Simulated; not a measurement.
SnAu5: equilibrium cell

Method: DFT PBEsol, scalar-relativistic, plane waves, PAW. Each run relaxes cell and atoms to zero pressure from this start:

```
CELL_PARAMETERS angstrom
2.54600 1.46993 4.77767
-2.54600 1.46993 4.77767
0.00000 -2.93987 4.77767
ATOMIC_POSITIONS crystal
Sn 0.00000 0.00000 0.00000
Au 0.66930 0.66930 0.66930
Au 0.33070 0.33070 0.33070
Au 0.50000 0.17365 0.82635
Au 0.82635 0.50000 0.17365
Au 0.17365 0.82635 0.50000
```

```json
{"plane-wave cutoff": "420 eV", "occupation rule": "Gaussian smearing, 0.1 eV", "spin treatment": "unpolarised"}
```

Lengths are those of the conventional cell, space group R32.

```csv
k-mesh,a (Å),c (Å),volume (Å³/atom),gap on mesh (eV)
1×1×1,7.087,8.593,20.76,metal
3×3×3,5.073,14.425,17.86,metal
6×6×6,5.197,13.823,17.96,metal
```

Question: What does 12×12×12 give?

Answer: It gives:

```csv
k-mesh,a (Å),c (Å),volume (Å³/atom),gap on mesh (eV)
12×12×12,5.089,14.347,17.88,metal
```

Run times: 4 timed runs behind this (PBEsol cell relaxation; inputs of 6 atoms) took 41 s to 20 min of wall time each, on one thread of AMD EPYC 7R43 (Zen 3). The hosts were shared, so the times are rough. The program was a development build.
